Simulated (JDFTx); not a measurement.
# ZrS2 (P-3m1) in JDFTx: notebook, part 2 of 2

JDFTx 1.7.0 (patched build). Earlier steps stand in the parts before.

### Step 3. Relaxation of cell and atoms, PBE

File ZrS2.in:

```
lattice \
    6.9757020403    -3.4878510202     0.0000000000 \
    0.0000000000     6.0411351761     0.0000000000 \
    0.0000000000     0.0000000000    11.4159810467
coords-type Cartesian
ion Zr     0.0000000000     0.0000000000     0.0000000000 1
ion S     -0.0000000003     4.0274234510     2.7159757083 1
ion S      3.4878510205     2.0137117252     8.7000053383 1

ion-species pseudo/Zr.upf
ion-species pseudo/S.upf
elec-cutoff 40 320
elec-ex-corr gga-PBE
kpoint-folding 2 2 1
elec-smearing Fermi 0.0018374661
elec-n-bands 18
electronic-SCF nIterations 100 energyDiffThreshold 1e-09
electronic-minimize nIterations 30 energyDiffThreshold 1e-7
forces-output-coords Cartesian
lattice-minimize nIterations 40 energyDiffThreshold 1e-6

dump-name run.$VAR
dump End Ecomponents EigStats BandEigs Kpoints Forces Stress ElecDensity KEdensity
```

Potentials or basis: SG15-PBE-1.2 with smoothed tails.

The run is started by

```sh
$ jdftx -c 1 -i ZrS2.in -o ZrS2.out
```

These settings aren't checked as converged: the numbers below hold their error.

What came out:

| Property | Result |
| --- | --- |
| Free energy | -1851.4114 eV |
| Relaxed volume | 23.91 Å³/atom |
| Relaxed cell | a = 3.816 Å, b = 3.816 Å, c = 5.688 Å, α = 90.00°, β = 90.00°, γ = 120.00° |
| Space group after relaxing (to 0.05 Å) | P-3m1 (No. 164) |
| Energy gained by relaxing | 39.2 meV/atom |
| Ionic steps | 22 |
| Pressure after relaxing | 0.0 GPa |
| Largest force after relaxing | 0.006 eV/Å |
| Band gap on the k mesh | 0.92 eV, indirect (least direct gap 0.94 eV) |

Caveat: the k mesh is coarse (spacing up to 1.04 Å⁻¹), so the values aren't converged; an odd mesh through Γ misses points on the zone boundary, where band edges often lie; this functional lacks dispersion, which binds the layers, so the pressure and a relaxed spacing across them are unreliable.

### Step 4. Relaxation of cell and atoms, PBEsol

ZrS2.in: that of step 3 with these lines changed.

```diff
@@ -12,3 +12,3 @@
 elec-cutoff 40 320
-elec-ex-corr gga-PBE
+elec-ex-corr gga-PBEsol
 kpoint-folding 2 2 1
@@ -22,2 +22,2 @@
 dump-name run.$VAR
-dump End Ecomponents EigStats BandEigs Kpoints Forces Stress ElecDensity KEdensity
+dump End Ecomponents EigStats BandEigs Kpoints Forces Stress
```

The run is started by

```sh
$ jdftx -c 1 -i ZrS2.in -o ZrS2.out
```

These settings aren't checked as converged: the numbers below hold their error.

What came out:

```yaml
Free_energy: -1848.4766 eV
Relaxed_volume: 22.54 Å³/atom
Relaxed_cell: a = 3.774 Å, b = 3.774 Å, c = 5.481 Å, α = 90.00°, β = 90.00°, γ = 120.00°
Space_group_after_relaxing_to_0.05_Å: P-3m1 (No. 164)
Energy_gained_by_relaxing: 45.5 meV/atom
Ionic_steps: 16
Pressure_after_relaxing: 0.0 GPa
Largest_force_after_relaxing: 0.007 eV/Å
Band_gap_on_the_k_mesh: 0.66 eV, indirect (least direct gap 0.73 eV)
```

Caveat: the k mesh is coarse (spacing up to 1.04 Å⁻¹), so the values aren't converged; the potentials were made for another functional, which shifts forces and pressure; an odd mesh through Γ misses points on the zone boundary, where band edges often lie; this functional lacks dispersion, which binds the layers, so the pressure and a relaxed spacing across them are unreliable.

### Step 5. Relaxation of cell and atoms, RPBE

ZrS2.in: that of step 4 with these lines changed.

```diff
@@ -12,3 +12,3 @@
 elec-cutoff 40 320
-elec-ex-corr gga-PBEsol
+elec-ex-corr gga-x-rpbe gga-c-pbe
 kpoint-folding 2 2 1
```

The run is started by

```sh
$ jdftx -c 1 -i ZrS2.in -o ZrS2.out
```

These settings aren't checked as converged: the numbers below hold their error.

What came out:

```
Free energy                            : -1852.3701 eV
Relaxed volume                         : 25.98 Å³/atom
Relaxed cell                           : a = 3.846 Å, b = 3.846 Å, c = 6.083 Å, α = 90.00°, β = 90.00°, γ = 120.00°
Space group after relaxing (to 0.05 Å) : P-3m1 (No. 164)
Energy gained by relaxing              : 47.0 meV/atom
Ionic steps                            : 16
Pressure after relaxing                : 0.0 GPa
Band gap on the k mesh                 : 1.25 eV, direct
```

Caveat: the k mesh is coarse (spacing up to 1.04 Å⁻¹), so the values aren't converged; the plane waves are those of the starting cell, so after so large a change of volume the result is rough; the potentials were made for another functional, which shifts forces and pressure; an odd mesh through Γ misses points on the zone boundary, where band edges often lie; this functional lacks dispersion, which binds the layers, so the pressure and a relaxed spacing across them are unreliable.

### Step 6. Relaxation of cell and atoms, BLYP

ZrS2.in: that of step 5 with these lines changed.

```diff
@@ -12,3 +12,3 @@
 elec-cutoff 40 320
-elec-ex-corr gga-x-rpbe gga-c-pbe
+elec-ex-corr gga-x-b88 gga-c-lyp
 kpoint-folding 2 2 1
```

Potentials or basis: SG15-PBE-1.2 with smoothed tails.

The run is started by

```sh
$ jdftx -c 1 -i ZrS2.in -o ZrS2.out
```

Standard output:

```text
*************** JDFTx 1.7.0 (patched build) ***************

Input parsed successfully to the following command list (including defaults):
[... the input with its defaults ...]

---------- Setting up symmetries ----------

Found 24 point-group symmetries of the bravais lattice
Found 12 space-group symmetries with basis
Applied RMS atom displacement 3.15935e-10 bohrs to make symmetries exact.

---------- Initializing the Grid ----------
R =
[       6.9757     -3.48785            0  ]
[            0      6.04114            0  ]
[            0            0       11.416  ]
unit cell volume = 481.083
G =
[   0.900724   0.520033         -0  ]
[          0    1.04007          0  ]
[          0         -0   0.550385  ]
Minimum fftbox size, Smin = [  60  60  92  ]
Chosen fftbox size, S = [  60  60  96  ]

---------- Initializing tighter grid for wavefunction operations ----------
R =
[... 1076 lines left out ...]
	FillingsUpdate:  mu: +0.239423142  nElectrons: 24.000000
	FillingsUpdate:  mu: +0.239312480  nElectrons: 24.000000
SCF: Cycle:  0   F: -67.872747099433752   dF: +4.511e-06   |Residual|: 1.317e-03   |deigs|: 3.960e-07
	FillingsUpdate:  mu: +0.239381717  nElectrons: 24.000000
SCF: Cycle:  1   F: -67.872755419490133   dF: -8.320e-06   |Residual|: 5.830e-04   |deigs|: 1.895e-04
	FillingsUpdate:  mu: +0.239429579  nElectrons: 24.000000
[... 5 further cycles ...]
SCF: Cycle:  7   F: -67.872757101146846   dF: -6.332e-10   |Residual|: 3.898e-06   |deigs|: 1.017e-06
	FillingsUpdate:  mu: +0.239476621  nElectrons: 24.000000
SCF: Cycle:  8   F: -67.872757101386441   dF: -2.396e-10   |Residual|: 3.145e-06   |deigs|: 3.686e-07
SCF: Converged (|Delta E|<1.000000e-09 for 2 iters).
[... 200 lines left out ...]
# Energy components:
   Eewald =      -45.1176339769544867
       EH =       18.6184306703823879
     Eloc =      -63.4749298347450974
      Enl =       10.8625270779684584
      Exc =      -10.2367726919694473
       KE =       21.4756179010190245
-------------------------------------
     Etot =      -67.8727608542991732
       TS =        0.0000007802410155
-------------------------------------
        F =      -67.8727616345401827

LatticeMinimize: Iter:  20  F: -67.872761634540183  |grad|_K:  6.559e-05  alpha:  1.000e+00  linmin: -2.238e-01
LatticeMinimize: Converged (|Delta F|<1.000000e-06 for 2 iters).

Dumping 'run.eigStats' ...
	eMin: -1.611400 at state 0 ( [ +0.000000 +0.000000 +0.000000 ] spin 0 )
	HOMO: +0.220740 at state 0 ( [ +0.000000 +0.000000 +0.000000 ] spin 0 )
	mu  : +0.239580
	LUMO: +0.260749 at state 0 ( [ +0.000000 +0.000000 +0.000000 ] spin 0 )
	eMax: +0.469401 at state 1 ( [ +0.000000 +0.500000 +0.000000 ] spin 0 )
	HOMO-LUMO gap: +0.040009
	Optical gap  : +0.040009 at state 0 ( [ +0.000000 +0.000000 +0.000000 ] spin 0 )
Done!
[note: mu as printed may lie anywhere between the filled and the empty levels]
```

These settings aren't checked as converged: the numbers below hold their error.

What came out:

| Quantity | Value |
| --- | --- |
| Free energy | -1846.9119 eV |
| Relaxed volume | 25.90 Å³/atom |
| Relaxed cell | a = 3.875 Å, b = 3.875 Å, c = 5.975 Å, α = 90.00°, β = 90.00°, γ = 120.00° |
| Space group after relaxing (to 0.05 Å) | P-3m1 (No. 164) |
| Pressure after relaxing | 0.0 GPa |
| Band gap on the k mesh | 1.09 eV, direct |

Caveat: the k mesh is coarse (spacing up to 1.04 Å⁻¹), so the values aren't converged; the electrons didn't converge at some earlier steps; the plane waves are those of the starting cell, so after so large a change of volume the result is rough; the potentials were made for another functional, which shifts forces and pressure; an odd mesh through Γ misses points on the zone boundary, where band edges often lie; this functional lacks dispersion, which binds the layers, so the pressure and a relaxed spacing across them are unreliable.
